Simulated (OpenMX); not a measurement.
# SnO (P1) in OpenMX: convergence with ElectronicTemperature

Aim: find how far ElectronicTemperature must go before the results for SnO settle, at LDA. This setting moves, with any that are tied to it; all else stays.

All numbers are computed with OpenMX 3.8.5; they aren't measurements. Logs are shortened: lines on timing, memory, paths and dates and some standing lists are left out, and cuts for length are marked.

### Step 1. The cell of the first run

The typed cell holds 4 atoms: a = 3.814 Å, b = 3.814 Å, c = 4.887 Å, α = 90.00°, β = 90.00°, γ = 90.00°.

The cell is a database's computed one.

The cell isn't the ideal one: atoms moved at random, drawn with an rms of 0.02 Å.

### Step 2. With ElectronicTemperature 3000 K

Contents of SnO.dat:

```
System.CurrrentDirectory             ./
System.Name                          SnO
DATA.PATH                            ./DFT_DATA13
level.of.stdout                      1
level.of.fileout                     0
Species.Number                       2
<Definition.of.Atomic.Species
  Sn  Sn7.0-s3p2d1           Sn_CA13
  O   O6.0-s2p2              O_CA13
Definition.of.Atomic.Species>

Atoms.Number                         4
Atoms.SpeciesAndCoordinates.Unit     Ang
<Atoms.SpeciesAndCoordinates
    1  Sn    1.9152415532    0.0274776741    3.7138879529   7.000  7.000
    2  Sn    0.0024407649    1.8956506008    1.1549633155   7.000  7.000
    3  O     0.0086227649    0.0018076915    0.0113180912   3.000  3.000
    4  O     1.8883626293    1.8814865368   -0.0216930081   3.000  3.000
Atoms.SpeciesAndCoordinates>

Atoms.UnitVectors.Unit               Ang
<Atoms.UnitVectors
     3.8136952200    0.0000000000    0.0000000000
     0.0000000000    3.8136952200    0.0000000000
     0.0000000000    0.0000000000    4.8869133000
Atoms.UnitVectors>

scf.XcType                           LDA
scf.SpinPolarization                 off
scf.ElectronicTemperature            3000.0
scf.energycutoff                     500.0
scf.maxIter                          100
scf.EigenvalueSolver                 band
scf.Kgrid                            5 5 5
scf.Mixing.Type                      rmm-diisk
scf.Init.Mixing.Weight               0.05
scf.Min.Mixing.Weight                0.001
scf.Max.Mixing.Weight                0.3
scf.Mixing.History                   25
scf.Mixing.StartPulay                8
scf.criterion                        1.0e-8
scf.stress.tensor                    on
MD.Type                              nomd
```

Potentials or basis: OpenMX 2013 LDA set, Sn7.0-s3p2d1, O6.0-s2p2, grid cutoff 500 Ry.

Launch:

```bash
> openmx SnO.dat -nt 1 > SnO.std
```

SnO.out:

```text
Required cutoff energy (Ryd) for 3D-grids = 500.0000
      Used cutoff energy (Ryd) for 3D-grids = 475.0618, 475.0618, 474.0157
  Num. of grids of a-, b-, and c-axes = 50, 50, 64

  Num.Grid1.    50
  Num.Grid2.    50
  Num.Grid3.    64

  Cell_Volume =    479.648517452860 (Bohr^3)
  GridVol     =      0.002997803234 (Bohr^3)
  Cell vectors (bohr) of the grid cell (gtv)
    gtv_a =  0.144136779395,  0.000000000000,  0.000000000000
    gtv_b =  0.000000000000,  0.144136779395,  0.000000000000
    gtv_c =  0.000000000000,  0.000000000000,  0.144295735421
    |gtv_a| =  0.144136779395
    |gtv_b| =  0.144136779395
    |gtv_c| =  0.144295735421

***********************************************************

***********************************************************
                  SCF history at MD= 1
***********************************************************

   SCF=   1  NormRD=  1.000000000000  Uele= -28.614887254307
   SCF=   2  NormRD=  3.843921550002  Uele= -28.409806348457
   SCF=   3  NormRD=  3.809826948372  Uele= -28.400617929837
   SCF=   4  NormRD=  1.846969371964  Uele= -27.903016145686
   SCF=   5  NormRD=  0.748756329357  Uele= -27.649428877346
   SCF=   6  NormRD=  0.480411054674  Uele= -27.615932839406
   SCF=   7  NormRD=  0.323257570356  Uele= -27.642463223836
   SCF=   8  NormRD=  0.219013045518  Uele= -27.657215936353
   SCF=   9  NormRD=  0.022270754292  Uele= -27.666002674630
   SCF=  10  NormRD=  0.025721425709  Uele= -27.669067560115
   SCF=  11  NormRD=  0.002730482221  Uele= -27.663674771283
   SCF=  12  NormRD=  0.000112155557  Uele= -27.662910804603
   SCF=  13  NormRD=  0.000040401039  Uele= -27.662870856518
   SCF=  14  NormRD=  0.000064609459  Uele= -27.662869963512
   SCF=  15  NormRD=  0.000006774199  Uele= -27.662871609303
   SCF=  16  NormRD=  0.000001429397  Uele= -27.662873208786
   SCF=  17  NormRD=  0.000000277278  Uele= -27.662873529708
   SCF=  18  NormRD=  0.000000064982  Uele= -27.662873604725
   SCF=  19  NormRD=  0.000000010522  Uele= -27.662873622833
   SCF=  20  NormRD=  0.000000000826  Uele= -27.662873626326

***********************************************************
        Total energy (Hartree) at MD = 1
***********************************************************

  Uele.        -27.662873626326

  Ukin.        125.694991583738
  UH0.       -1952.582499679183
  UH1.           0.067540926880
  Una.        -103.571477042668
  Unl.         -17.760632931894
  Uxc0.        -16.340910661843
  Uxc1.        -16.340910661843
  Ucore.      1806.265124838251
  Uhub.          0.000000000000
  Ucs.           0.000000000000
[... 162 lines left out ...]
  pz          0    0.373282387  0.373282387   0.746564774   0.000000000
   sum over m      0.830553262  0.830553262   1.661106523   0.000000000
  px          1   -0.000646604 -0.000646604  -0.001293207   0.000000000
  py          1    0.000551635  0.000551635   0.001103269   0.000000000
  pz          1   -0.007232654 -0.007232654  -0.014465308   0.000000000
   sum over m     -0.007327623 -0.007327623  -0.014655246   0.000000000
   sum over m+mul  0.823225638  0.823225638   1.646451277   0.000000000
  d3z^2-r^2   0    0.999112552  0.999112552   1.998225103   0.000000000
  dx^2-y^2    0    0.999996891  0.999996891   1.999993782   0.000000000
  dxy         0    0.999338105  0.999338105   1.998676210   0.000000000
  dxz         0    0.999486957  0.999486957   1.998973914   0.000000000
  dyz         0    0.999469382  0.999469382   1.998938764   0.000000000
   sum over m      4.997403887  4.997403887   9.994807774   0.000000000
   sum over m+mul  4.997403887  4.997403887   9.994807774   0.000000000

    2   Sn          Up spin      Down spin     Sum           Diff
            multiple
  s           0    0.872778705  0.872778705   1.745557410   0.000000000
   sum over m      0.872778705  0.872778705   1.745557410   0.000000000
  s           1    0.004046350  0.004046350   0.008092700   0.000000000
   sum over m      0.004046350  0.004046350   0.008092700   0.000000000
  s           2    0.002287163  0.002287163   0.004574325   0.000000000
   sum over m      0.002287163  0.002287163   0.004574325   0.000000000
   sum over m+mul  0.879112218  0.879112218   1.758224436   0.000000000
  px          0    0.228568907  0.228568907   0.457137814   0.000000000
  py          0    0.227794407  0.227794407   0.455588815   0.000000000
  pz          0    0.374250766  0.374250766   0.748501533   0.000000000
   sum over m      0.830614081  0.830614081   1.661228162   0.000000000
  px          1   -0.000474005 -0.000474005  -0.000948010   0.000000000
  py          1    0.000555477  0.000555477   0.001110955   0.000000000
  pz          1   -0.007274413 -0.007274413  -0.014548825   0.000000000
   sum over m     -0.007192940 -0.007192940  -0.014385881   0.000000000
   sum over m+mul  0.823421140  0.823421140   1.646842281   0.000000000
  d3z^2-r^2   0    0.999099677  0.999099677   1.998199354   0.000000000
  dx^2-y^2    0    1.000014713  1.000014713   2.000029427   0.000000000
  dxy         0    0.999338036  0.999338036   1.998676071   0.000000000
  dxz         0    0.999481581  0.999481581   1.998963161   0.000000000
  dyz         0    0.999472998  0.999472998   1.998945996   0.000000000
   sum over m      4.997407005  4.997407005   9.994814010   0.000000000
   sum over m+mul  4.997407005  4.997407005   9.994814010   0.000000000

    3    O          Up spin      Down spin     Sum           Diff
            multiple
  s           0    0.953807229  0.953807229   1.907614458   0.000000000
   sum over m      0.953807229  0.953807229   1.907614458   0.000000000
  s           1   -0.015292670 -0.015292670  -0.030585340   0.000000000
   sum over m     -0.015292670 -0.015292670  -0.030585340   0.000000000
   sum over m+mul  0.938514559  0.938514559   1.877029118   0.000000000
  px          0    0.781819748  0.781819748   1.563639496   0.000000000
  py          0    0.777715936  0.777715936   1.555431872   0.000000000
  pz          0    0.779512049  0.779512049   1.559024098   0.000000000
   sum over m      2.339047733  2.339047733   4.678095467   0.000000000
  px          1    0.009199024  0.009199024   0.018398049   0.000000000
  py          1    0.009395775  0.009395775   0.018791551   0.000000000
  pz          1    0.002871105  0.002871105   0.005742209   0.000000000
[... 6 lines left out ...]
   sum over m      0.953604367  0.953604367   1.907208734   0.000000000
  s           1   -0.015285314 -0.015285314  -0.030570629   0.000000000
   sum over m     -0.015285314 -0.015285314  -0.030570629   0.000000000
   sum over m+mul  0.938319053  0.938319053   1.876638105   0.000000000
  px          0    0.781038094  0.781038094   1.562076189   0.000000000
  py          0    0.778885380  0.778885380   1.557770761   0.000000000
  pz          0    0.779536714  0.779536714   1.559073429   0.000000000
   sum over m      2.339460189  2.339460189   4.678920378   0.000000000
  px          1    0.009284100  0.009284100   0.018568200   0.000000000
  py          1    0.009390388  0.009390388   0.018780775   0.000000000
  pz          1    0.002907763  0.002907763   0.005815526   0.000000000
   sum over m      0.021582251  0.021582251   0.043164501   0.000000000
   sum over m+mul  2.361042440  2.361042440   4.722084880   0.000000000

***********************************************************
       xyz-coordinates (Ang) and forces (Hartree/Bohr)
***********************************************************

<coordinates.forces
  4
    1    Sn     1.91524   0.02748   3.71389  -0.000542581320 -0.006482547007 -0.017037047864
    2    Sn     0.00244   1.89565   1.15496  -0.001170397199  0.002337161223  0.017853925686
    3     O     0.00862   0.00181   0.01132  -0.002330693455 -0.003112250740 -0.003223227931
    4     O     1.88836   1.88149  -0.02169   0.004181131939  0.007185423637  0.002567536488
coordinates.forces>

***********************************************************
       Fractional coordinates of the final structure
***********************************************************

     1     Sn     0.50220100000545   0.00720500001046   0.75996599999022
     2     Sn     0.00063999998930   0.49706399999106   0.23633800000094
     3      O     0.00226100000199   0.00047399999101   0.00231599999943
     4      O     0.49515300000822   0.49335000000341   0.99556100000792
```

It took 66 s on 1 thread of Arm Neoverse V2, shared host; peak memory 0.99 GiB.

What came out:

```yaml
Free_energy: -4750.3107 eV
Pressure: 1.6 GPa
Largest_force: 0.938 eV/Å
Band_gap_on_the_k_mesh: 0.56 eV, indirect (least direct gap 1.55 eV)
Mulliken_charges: Sn +0.60; O -0.60 e
```

### Step 3. With ElectronicTemperature 2000 K

Edit SnO.dat of step 2 so:

```diff
@@ -29,3 +29,3 @@
 scf.SpinPolarization                 off
-scf.ElectronicTemperature            3000.0
+scf.ElectronicTemperature            2000.0
 scf.energycutoff                     500.0
```

Potentials or basis: OpenMX 2013 LDA set, Sn7.0-s3p2d1, O6.0-s2p2, grid cutoff 500 Ry.

Launch:

```bash
> openmx SnO.dat -nt 1 > SnO.std
```

Run time: 65 s. Hardware: 1 thread of Arm Neoverse V2, shared host; peak memory 0.99 GiB.

What came out:

```
Free energy            : -4750.2989 eV
Pressure               : 1.7 GPa
Largest force          : 0.912 eV/Å
Band gap on the k mesh : 0.55 eV, indirect (least direct gap 1.55 eV)
Mulliken charges       : Sn +0.60; O -0.60 e
```

### Step 4. With ElectronicTemperature 1200 K

Edit SnO.dat of step 3 so:

```diff
@@ -29,3 +29,3 @@
 scf.SpinPolarization                 off
-scf.ElectronicTemperature            2000.0
+scf.ElectronicTemperature            1200.0
 scf.energycutoff                     500.0
```

Launch:

```bash
> openmx SnO.dat -nt 1 > SnO.std
```

Wall time 65 s (1 thread of Arm Neoverse V2, shared host); peak memory 0.99 GiB.

Results:

| Item | Value |
| --- | --- |
| Free energy | -4750.2955 eV |
| Pressure | 1.7 GPa |
| Largest force | 0.894 eV/Å |
| Band gap on the k mesh | 0.55 eV, indirect (least direct gap 1.55 eV) |
| Mulliken charges | Sn +0.60; O -0.60 e |

### Step 5. With ElectronicTemperature 800 K

Edit SnO.dat of step 4 so:

```diff
@@ -29,3 +29,3 @@
 scf.SpinPolarization                 off
-scf.ElectronicTemperature            1200.0
+scf.ElectronicTemperature            800.0
 scf.energycutoff                     500.0
```

Launch:

```bash
> openmx SnO.dat -nt 1 > SnO.std
```

Run time: 65 s. Hardware: 1 thread of Arm Neoverse V2, shared host; peak memory 0.99 GiB.

What came out:

| Item | Value |
| --- | --- |
| Free energy | -4750.2950 eV |
| Pressure | 1.7 GPa |
| Largest force | 0.888 eV/Å |
| Band gap on the k mesh | 0.55 eV, indirect (least direct gap 1.55 eV) |
| Mulliken charges | Sn +0.60; O -0.60 e |

### Step 6. With ElectronicTemperature 500 K

Edit SnO.dat of step 5 so:

```diff
@@ -29,3 +29,3 @@
 scf.SpinPolarization                 off
-scf.ElectronicTemperature            800.0
+scf.ElectronicTemperature            500.0
 scf.energycutoff                     500.0
```

Potentials or basis: OpenMX 2013 LDA set, Sn7.0-s3p2d1, O6.0-s2p2, grid cutoff 500 Ry.

Launch:

```bash
> openmx SnO.dat -nt 1 > SnO.std
```

Run time: 65 s. Hardware: 1 thread of Arm Neoverse V2, shared host; peak memory 0.99 GiB.

What came out:

```
Free energy            : -4750.2949 eV
Pressure               : 1.7 GPa
Largest force          : 0.887 eV/Å
Band gap on the k mesh : 0.55 eV, indirect (least direct gap 1.55 eV)
Mulliken charges       : Sn +0.60; O -0.60 e
```

### Step 7. With ElectronicTemperature 300 K

Edit SnO.dat of step 6 so:

```diff
@@ -29,3 +29,3 @@
 scf.SpinPolarization                 off
-scf.ElectronicTemperature            500.0
+scf.ElectronicTemperature            300.0
 scf.energycutoff                     500.0
```

Launch:

```bash
> openmx SnO.dat -nt 1 > SnO.std
```

It took 66 s on 1 thread of Arm Neoverse V2, shared host; peak memory 0.99 GiB.

What came out:

| Property | Result |
| --- | --- |
| Free energy | -4750.2949 eV |
| Pressure | 1.7 GPa |
| Largest force | 0.886 eV/Å |
| Band gap on the k mesh | 0.55 eV, indirect (least direct gap 1.55 eV) |
| Mulliken charges | Sn +0.60; O -0.60 e |

### Step 8. With ElectronicTemperature 150 K

Edit SnO.dat of step 7 so:

```diff
@@ -29,3 +29,3 @@
 scf.SpinPolarization                 off
-scf.ElectronicTemperature            300.0
+scf.ElectronicTemperature            150.0
 scf.energycutoff                     500.0
```

Launch:

```bash
> openmx SnO.dat -nt 1 > SnO.std
```

It took 65 s on 1 thread of Arm Neoverse V2, shared host; peak memory 0.99 GiB.

What came out:

```yaml
Free_energy: -4750.2949 eV
Pressure: 1.7 GPa
Largest_force: 0.886 eV/Å
Band_gap_on_the_k_mesh: 0.55 eV, indirect (least direct gap 1.55 eV)
Mulliken_charges: Sn +0.60; O -0.60 e
```

### Step 9. With ElectronicTemperature 75 K

Edit SnO.dat of step 8 so:

```diff
@@ -29,3 +29,3 @@
 scf.SpinPolarization                 off
-scf.ElectronicTemperature            150.0
+scf.ElectronicTemperature            75.0
 scf.energycutoff                     500.0
```

Potentials or basis: OpenMX 2013 LDA set, Sn7.0-s3p2d1, O6.0-s2p2, grid cutoff 500 Ry.

Launch:

```bash
> openmx SnO.dat -nt 1 > SnO.std
```

It took 66 s on 1 thread of Arm Neoverse V2, shared host; peak memory 0.99 GiB.

Results (log left out):

| Property | Result |
| --- | --- |
| Free energy | -4750.2949 eV |
| Pressure | 1.7 GPa |
| Largest force | 0.886 eV/Å |
| Band gap on the k mesh | 0.55 eV, indirect (least direct gap 1.55 eV) |
| Mulliken charges | Sn +0.60; O -0.60 e |

### Step 10. The series at a glance

| ElectronicTemperature | energy less the tightest run, at zero smearing (meV/atom) | pressure (GPa) | largest force (eV/Å) | gap on the mesh (eV) | SCF cycles | CPU time (s) | peak memory (GiB) |
| --- | --- | --- | --- | --- | --- | --- | --- |
| 3000 K | 2.61 | 1.62 | 0.938 | 0.559 | 20 | 66 | 0.99 |
| 2000 K | 0.77 | 1.67 | 0.912 | 0.555 | 20 | 65 | 0.99 |
| 1200 K | 0.15 | 1.71 | 0.894 | 0.552 | 20 | 65 | 0.99 |
| 800 K | 0.03 | 1.73 | 0.888 | 0.552 | 20 | 65 | 0.99 |
| 500 K | 0.00 | 1.73 | 0.887 | 0.551 | 20 | 65 | 0.99 |
| 300 K | 0.00 | 1.73 | 0.886 | 0.551 | 20 | 66 | 0.99 |
| 150 K | 0.00 | 1.73 | 0.886 | 0.551 | 20 | 65 | 0.99 |
| 75 K | 0.00 | 1.73 | 0.886 | 0.551 | 20 | 66 | 0.99 |

Against the tightest run, the energy stays within 1 meV/atom from 2000 K on; the pressure stays within 0.1 GPa from 2000 K on; the largest force stays within 0.005 eV/Å from 800 K on; the gap on the mesh stays within 0.01 eV from 3000 K on. The tightest run that finished is the yardstick and may itself not be fully converged.

Caveats: spin-orbit coupling is left out, which moves the levels of the heavy elements; an odd mesh through Γ misses points on the zone boundary, where band edges often lie; the basis of atomic orbitals isn't converged, which shifts pressures, moduli and gaps.
